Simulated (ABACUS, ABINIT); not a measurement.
Given: the input of a run of ABACUS 3.10.1 on Li2Se. 

The input INPUT:

```
INPUT_PARAMETERS
suffix              Li2Se
calculation         scf
basis_type          pw
pseudo_dir          ./
symmetry            1
dft_functional      pbe
ecutwfc             87
pseudo_rcut         10
nspin               1
nbands              15
ks_solver           dav
smearing_method     fd
smearing_sigma      0.00367493
scf_thr             1e-08
scf_nmax            100
mixing_type         broyden
mixing_beta         0.7
cal_force           1
cal_stress          1
kpar                4
```

The input STRU:

```
ATOMIC_SPECIES
Se 78.9710 Se.upf
Li 6.9400 Li.upf

LATTICE_CONSTANT
1.8897261246

LATTICE_VECTORS
0.0000000000 3.0025000000 3.0025000000
3.0025000000 0.0000000000 3.0025000000
3.0025000000 3.0025000000 0.0000000000

ATOMIC_POSITIONS
Direct

Se
0.0
1
0.0000000000 0.0000000000 0.0000000000 1 1 1

Li
0.0
2
0.7500000000 0.7500000000 0.7500000000 1 1 1
0.2500000000 0.2500000000 0.2500000000 1 1 1
```

Contents of KPT:

```
K_POINTS
0
Gamma
8 8 8 0 0 0
```

Potentials or basis: PseudoDojo NC SR 0.4.1 PBE standard, plane waves.

The run is started by

```sh
$ OMP_NUM_THREADS=1 mpirun -np 4 abacus > log
```

Problem. Set up the same calculation for ABINIT 10.8.3 (patched build). Potentials or basis there: JTH PAW PBE v2.0, cutoff 408 eV.

Solution. As run (cutoffs and basis follow the program's own potentials, and thresholds, step limits or extra output files can differ):

run.abi

```
# Pseudopotentials
pp_dirpath "./"
pseudos "Se.GGA_PBE-JTH.xml, Li.GGA_PBE-JTH.xml"

# Structure
acell 3*1.0 Angstrom
rprim
     0.0000000000     3.0025000000     3.0025000000
     3.0025000000     0.0000000000     3.0025000000
     3.0025000000     3.0025000000     0.0000000000
ntypat 2
znucl 34 3
natom 3
typat 1 2 2
xred
     0.0000000000     0.0000000000     0.0000000000
     0.7500000000     0.7500000000     0.7500000000
     0.2500000000     0.2500000000     0.2500000000

# Plane-wave basis
ecut 15.0
pawecutdg 30.0

# k points
kptopt 1
ngkpt 8 8 8
nshiftk 1
shiftk 0.0 0.0 0.0

# Exchange and correlation
ixc 11

# Bands and occupations
nband 10
occopt 3
tsmear 0.05 eV

# SCF cycle
nstep 100
tolvrs 1.0e-9

# Output
iomode 3
prtwf 0
prtden 0
prteig 0
prtebands 0
enunit 1
```

Potentials or basis: JTH PAW PBE v2.0.

Launch:

```bash
$ abinit run.abi > log 2>&1
```

Both were run:

|  | ABACUS | ABINIT |
| --- | --- | --- |
| Pressure | 0.0 GPa | 0.1 GPa |

The potentials hold 22 and 12 valence electrons a cell.

Pressure is positive in compression.

Wall time with 3 atoms in the input: PBE single point in ABINIT, 12 s on one thread of Arm Neoverse V1. The hosts were shared with other jobs, which can slow a run.
